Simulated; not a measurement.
# LiNbO₃, one structure, two calculations

Cell: a COD entry whose atoms were relaxed with PBE, the cell held.

Space group R-3c:H (No. 167); a = 5.1378, c = 13.4987 Å, γ = 120.00°.

| site | Wyckoff | site symmetry | x | y | z |
| --- | --- | --- | --- | --- | --- |
| Li | 6a | 32 | 0.0000 | 0.0000 | 0.2500 |
| Nb | 6b | -3. | 0.0000 | 0.0000 | 0.0000 |
| O | 18e | .2 | 0.0382 | 0.3333 | 0.0833 |

One atom of each set is listed; the run and its k-mesh use a cell of 10 atoms with edges of 5.39, 5.39, 5.39 Å.

First run. Computed with an electronic-structure code: DFT, PBE, plane waves and PAW, scalar-relativistic, 420 eV cutoff, Γ-centred 7×7×7 k-points, Fermi–Dirac smearing 0.02 eV.

```json
{"site": "Li", "V_zz (10²¹ V/m²)": "0.27", "η": "0.00"}
{"site": "Nb", "V_zz (10²¹ V/m²)": "0.22", "η": "0.00"}
{"site": "O", "V_zz (10²¹ V/m²)": "0.78", "η": "0.65"}
```

Second run. The same atoms and settings, except that the functional is r2SCAN and the cutoff is 500 eV.

Q: Given the first result, estimate the second.

A: 

| site | V_zz | η | change of V_zz |
| --- | --- | --- | --- |
| Li | 0.27 | 0.00 | 0.00 |
| Nb | 0.33 | 0.00 | +0.11 |
| O | 1.00 | 0.45 | +0.22 |

The largest change of V_zz is on O, from 0.78 to 1.00. In per cent, |V_zz| changes by +29 on O (all sites that start above 0.5). Where |V_zz| stays above 0.1, η moves most on O, from 0.65 to 0.45.

This high-symmetry form of LiNbO3 is unstable when cold, to polar shifts of Li and Nb. The symmetry of the cell holds that distortion back, wholly or in part, and it would change the field gradients, the more the larger the distortion. Without spin–orbit coupling (the program notes it for Nb) the gradients can shift by some per cent, and by up to a factor of two, as the program warns. With these PAW files V_zz is typically within 2 to 3 % of all-electron values, but misses above 10 % occur on Li.
For the first run: At this cell the PBE pressure is 9 GPa, so with PBE the cell would grow if it were relaxed.
For the second run: At this cell the principal stresses reach 6 GPa in size with r2SCAN, which can matter for small gradients.

Cost: of two timed runs behind this (inputs of 10 atoms), the shorter took 8.9 s of wall time and the longer 9 s, on 4 threads of Arm Neoverse V1. Launch command: `dft run input.yaml --threads 4 --pin off --max-ram 8192MiB --backend cpu --events-out ev --progress --plain --runs-dir out`. The hosts were shared, and the program was a development build.
